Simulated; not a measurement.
Take a crystal in which Li has been replaced by Cs on all its sites, with the cell rescaled by a rough guess (in some cases also distorted within its space group) and nothing relaxed:

```cif
data_structure
_symmetry_space_group_name_H-M 'P 1'
_symmetry_Int_Tables_number 1
_cell_length_a 5.0400
_cell_length_b 5.0400
_cell_length_c 5.0400
_cell_angle_alpha 60.000
_cell_angle_beta 60.000
_cell_angle_gamma 60.000
_cell_volume 90.53
loop_
_atom_site_label
_atom_site_type_symbol
_atom_site_fract_x
_atom_site_fract_y
_atom_site_fract_z
_atom_site_occupancy
Cs1 Cs 0.00000 0.00000 0.00000 1
Br1 Br 0.50000 0.50000 0.50000 1
```

Method: DFT PBE, scalar-relativistic, plane waves, PAW.

Plane waves to 420 eV, a k mesh through Γ of 6×6×6 on the computed 2-atom cell and Gaussian smearing (0.02 eV); no spin polarisation.

Question: What pressure does the cell carry?

Answer: The pressure is 1.5 GPa (positive in compression), so the cell would expand.

Question: Is it a metal on this mesh?

Answer: No: the gap is 4.55 eV, the least direct gap 4.55 eV.

Question: What is its energy against the elements in their standard states?

Answer: -1.787 eV/atom at this unrelaxed geometry, with the elements in the same functional.

Spin-orbit coupling is left out, which matters for the bands of heavy elements.

This rock-salt form isn't the usual stable structure of the compound.

Cost: 3 timed runs behind this took 1.7 to 11 s of wall time each, on one thread (processor not recorded). Among them: PBE single point, 1.7 s. The program was a development build.
